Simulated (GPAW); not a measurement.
# CuO (Cccm) in GPAW: single point with PBEsol

Aim: the single point of CuO with PBEsol.

All numbers are computed with GPAW 26.7.0; they aren't measurements. Logs are shortened: lines on timing, memory, paths and dates and some standing lists are left out, and cuts for length are marked. The log counts tension as positive stress, the text compression.

## 1. Starting point

Symmetry: Cccm, No. 66, orthorhombic system. The conventional cell has a = 3.982 Å, b = 4.307 Å, c = 5.156 Å, α = 90.00°, β = 90.00°, γ = 90.00°. Cu (site symmetry 2/m) is surrounded by 4 O at 1.95 Å. O (site symmetry 222) has 4 Cu at 1.95 Å as nearest neighbours.

Measurements of this composition are mostly on another form, of space group No. 15.

## 2. Single point, PBEsol

File run.py:

```python
from ase import Atoms
from ase.dft.bandgap import bandgap
from ase.io import write
from ase.units import GPa
from gpaw import GPAW, PW, setup_paths

setup_paths.insert(0, '.')

atoms = Atoms(['Cu', 'Cu', 'O', 'O'],
              cell=[[1.990968, -2.15355, 0.0],
                    [1.990968, 2.15355, 0.0],
                    [0.0, 0.0, 5.155928]],
              scaled_positions=[[0.5, 0.0, 0.0],
                                [0.0, 0.5, 0.5],
                                [0.5, 0.5, 0.25],
                                [0.5, 0.5, 0.75]],
              pbc=True)

calc = GPAW(mode=PW(600),
            xc='PBEsol',
            kpts={'size': (7, 7, 4), 'gamma': True},
            occupations={'name': 'fermi-dirac', 'width': 0.05},
            nbands=33,
            maxiter=120,
            txt='gpaw.txt')
atoms.calc = calc
energy = atoms.get_potential_energy()
forces = atoms.get_forces()
stress = atoms.get_stress()
calc.write('gs.gpw')
write('result.traj', atoms)
print(f'Energy: {energy:.6f} eV')
print('Forces (eV/A):')
print(forces.round(4))
print('Stress (GPa):', (stress / GPa).round(3))
print('Fermi level:', round(calc.get_fermi_level(), 4), 'eV')
print(f'Gap: {bandgap(calc)[0]:.4f} eV, direct: {bandgap(calc, direct=True)[0]:.4f} eV')
```

Potentials or basis: PAW data sets generated in the run's folder for this functional, pw.

Command:

```bash
$ gpaw-setup -f PBEsol Cu O
$ OMP_NUM_THREADS=1 python run.py
```

gpaw.txt:

```text
__  _  _
 | _ |_)|_||  |
 |__||  | ||/\| - 26.7.0

Input parameters:
  mode=PW(ecut=600.0),
  kpts=MonkhorstPack(size=(7, 7, 4), gamma=True),
  maxiter=120,
  nbands=33,
  occupations=Occupations(name='fermi-dirac', width=0.05),
  xc=XC(name='PBEsol')

Diagonalizing LCAO Hamiltonian
Converting LCAO to pw mode

         CO

          O

       Cu

Atoms  # Å, Bohr magnetons
|   | symbol |        x |         y |        z |    initial magnetic moments |
|---|--------|----------|-----------|----------|-----------------------------|
| 0 |     Cu | 0.995484 | -1.076775 | 0.000000 | ( 0.0000,  0.0000,  0.0000) |
| 1 |     Cu | 0.995484 |  1.076775 | 2.577964 | ( 0.0000,  0.0000,  0.0000) |
| 2 |      O | 1.990968 |  0.000000 | 1.288982 | ( 0.0000,  0.0000,  0.0000) |
| 3 |      O | 1.990968 |  0.000000 | 3.866946 | ( 0.0000,  0.0000,  0.0000) |

Unit cell  # Å
| periodic |        x |         y |        z |  lengths |    angles |
|----------|----------|-----------|----------|----------|-----------|
|      yes | 1.990968 | -2.153550 | 0.000000 | 2.932871 | 90.000000 |
|      yes | 1.990968 |  2.153550 | 0.000000 | 2.932871 | 90.000000 |
|      yes | 0.000000 |  0.000000 | 5.155928 | 5.155928 | 94.492917 |

Number of symmetries: 4
Symmetry operations  # r_c * U_cc + t_c -> r_c
|   | kind |            matrix            |
|---|------|------------------------------|
| 0 |  E   |  1, 0, 0,  0, 1, 0,  0, 0, 1 |
| 1 |  σ   |  1, 0, 0,  0, 1, 0,  0, 0,-1 |
| 2 |  C2  | -1, 0, 0,  0,-1, 0,  0, 0, 1 |
| 3 |  i   | -1, 0, 0,  0,-1, 0,  0, 0,-1 |

BZ-sampling:
  Number of BZ points: 196
  Number of IBZ points: 75

  Monkhorst-Pack size: [7, 7, 4]
  Monkhorst-Pack shift: [0.0, 0.0, 0.125]

K-points  # in reciprocal-cell coordinates
|     |                                coordinates |     weight |
|-----|--------------------------------------------|------------|
|   0 | (  0.00000000,   0.00000000,   0.00000000) | 0.00510204 |
|   1 | (  0.00000000,   0.00000000,   0.25000000) | 0.01020408 |
|   2 | (  0.00000000,   0.00000000,   0.50000000) | 0.00510204 |
|   3 | (  0.00000000,   0.14285714,   0.00000000) | 0.01020408 |
|   4 | (  0.00000000,   0.14285714,   0.25000000) | 0.02040816 |
|   5 | (  0.00000000,   0.14285714,   0.50000000) | 0.01020408 |
|   6 | (  0.00000000,   0.28571429,   0.00000000) | 0.01020408 |
|   7 | (  0.00000000,   0.28571429,   0.25000000) | 0.02040816 |
|   8 | (  0.00000000,   0.28571429,   0.50000000) | 0.01020408 |
|   9 | (  0.00000000,   0.42857143,   0.00000000) | 0.01020408 |
| ... |                                            |            |
|  74 | (  0.42857143,   0.42857143,   0.50000000) | 0.01020408 |

Plane wave coefficients: 1497
Cutoff: 600.0 eV

Spin-components: 1 (collinear spins)
Bands:           33
Projectors:      22
Spin-degeneracy: 2
Datatype:        complex128

Parallelization:
  kpt:    1
  domain: 1
  band:   1

Density:
  Valence electrons: 34.0
  Components: 1
  Grid points: [18 18 30]
  Charge: 0.0  # |e|

Potential:
  Grid points: [18 18 30]

species:
  Cu:
    name:    Copper
    Z:       29.0
    valence: 11
    core:    18
    charge:  0.0  # [|e|]
    compensation charges:
      type: gauss
      rc: 0.33  # [Å]
      lmax: 2
    cutoffs:
      filter: 2.06  # [Å]
      core: 2.43  # [Å]
    projectors
    | kind |    occ | energy [eV] | rcut [Å] |
    |------|--------|-------------|----------|
    |   4s |  1.000 |      -4.607 |    1.164 |
    |   4p |  0.000 |      -0.637 |    1.164 |
    |   3d | 10.000 |      -5.060 |    1.058 |
    |    s |        |      22.604 |    1.164 |
    |    p |        |      26.574 |    1.164 |
    |    d |        |      22.151 |    1.058 |

    Using partial waves for Cu as LCAO basis

  O:
    name:    Oxygen
    Z:       8.0
    valence: 6
    core:    2
    charge:  0.0  # [|e|]
    compensation charges:
      type: gauss
      rc: 0.21  # [Å]
      lmax: 2
    cutoffs:
      filter: 1.17  # [Å]
      core: 0.83  # [Å]
    projectors
    | kind |    occ | energy [eV] | rcut [Å] |
    |------|--------|-------------|----------|
    |   2s |  2.000 |     -23.808 |    0.688 |
    |   2p |  4.000 |      -8.972 |    0.598 |
    |    s |        |       3.404 |    0.688 |
    |    p |        |      18.239 |    0.598 |
    |    d |        |       0.000 |    0.619 |

    Using partial waves for O as LCAO basis

Reference energy: -94036.894853  # eV

eigensolver:
  PPCG
  Converge bands: occupied
  niter=2

density mixing:
  MSR1-Mixer
  Pratt-step length: 0.05
  Maximum mixing coefficient: 0.75
  Old densities: 10
  SVD Regularization: 0.005
  Good broyden scale: 1.0
  Trust region scale: 1.0
  Backstep threshold: 4.0
  History deletion threshold: 6.0
  Fourier metric: weight=20.0, sigma=0.015

occupation numbers:
  Fermi-Dirac:
    width: 0.0500  # eV

poisson solver:
  ecut: 4800.0  # eV

xc functional:
  name: PBEsol with 2 nearest neighbor stencil

convergence criteria:
- Maximum [total energy] change in last 3 cyles: 0.0005 eV / valence electron
- Maximum integral of absolute [dens]ity change: 0.0001 electrons / valence electron
- Maximum integral of absolute [eigenst]ate change: 4e-08 eV^2 / valence electron
maximum number of iterations: 120

SCF iterations
|iter     | |      energy | eigst |  dens |
|---------|-|-------------|-------|-------|
|iter:   1| |  -27.500519 | -0.00 |       |
|iter:   2| |  -24.908367 | -1.90 | -0.88 |
|iter:   3| |  -21.519057 | -1.33 | -0.99 |
|iter:   4| |  -21.470023 | -3.56 | -1.60 |
|iter:   5| |  -21.601183 | -2.86 | -1.75 |
|iter:   6| |  -21.430720 | -3.11 | -1.63 |
|iter:   7| |  -21.428426 | -4.14 | -2.45 |
|iter:   8| |  -21.428278c| -6.00 | -2.87 |
|iter:   9| |  -21.428280c| -5.84 | -3.13 |
|iter:  10| |  -21.428283c| -7.40c| -4.02c|

Converged in 10 steps
Energy contributions relative to reference atoms: (reference = -94036.894853)

Energy contributions:
  Kinetic:         -10.546923
  Coulomb:           3.181329
  Zero:              0.429679
  External:          0.000000
  Xc:              -14.485694
  Entropy:          -0.013347
  Spinorbit:         0.000000
  ----------------------------
  Free energy:     -21.434957
  Extrapolated:    -21.428283

dipole moment: (-8.679672, -0.000006, -11.238703)  # |e|*Ang

Fermi level: 5.504
Eigenvalues  # (at kpt = [0.000, 0.000, 0.000])
| band index |      eig [eV] | occ [0-2] |
|------------|---------------|-----------|
|          0 |       -14.226 |     2.000 |
|        ... |               |           |
|          8 |         2.212 |     2.000 |
|          9 |         2.501 |     2.000 |
|         10 |         2.996 |     2.000 |
|         11 |         3.074 |     2.000 |
|         12 |         3.128 |     2.000 |
|         13 |         3.136 |     2.000 |
[... 8 lines left out ...]
|         22 |        19.879 |     0.000 |
|         23 |        19.990 |     0.000 |
|        ... |               |           |
|         32 |        29.616 |     0.000 |

No gap
No difference between direct/indirect transitions

Forces  # eV/Ang
|       x |       y |        z |
|---------|---------|----------|
| 0.00000 | 0.00000 |  0.00000 |  # Cu   0
| 0.00000 | 0.00000 |  0.00000 |  # Cu   1
| 0.00000 | 0.00000 |  0.00010 |  # O    2
| 0.00000 | 0.00000 | -0.00010 |  # O    3

Stress tensor  # eV/Ang^3
|        x |        y |        z |
|----------|----------|----------|
| 0.040653 | 0.000009 | 0.000000 |
| 0.000009 | 0.047877 | 0.000000 |
| 0.000000 | 0.000000 | 0.049482 |

# Writing to gs.gpw (mode='')
```

Run time: 84 s. Hardware: 1 thread of Arm Neoverse V1, shared host; peak memory 0.22 GiB.

Results:

```
Free energy            : -21.4350 eV
Pressure               : -7.4 GPa
Band gap on the k mesh : none (metal or under the smearing width)
```

Stress tensor (GPa, compression positive):
```
-6.51  0.00  0.00
 0.00 -7.67  0.00
 0.00  0.00 -7.93
```

Caveat: with this Cu data set, volumes or pressures lay over 1.5 % or 2 GPa off other programs in two to four cells of ten; the cutoff is short for stress and forces, so pressures can be off by a GPa or more; the run has no spin polarisation; semilocal functionals often make such compounds metallic where correlation or magnetic order opens a gap, which also shifts bond lengths. With open d or f shells a metallic result of PBEsol can be an artefact of self-interaction; +U or a hybrid may open a gap.
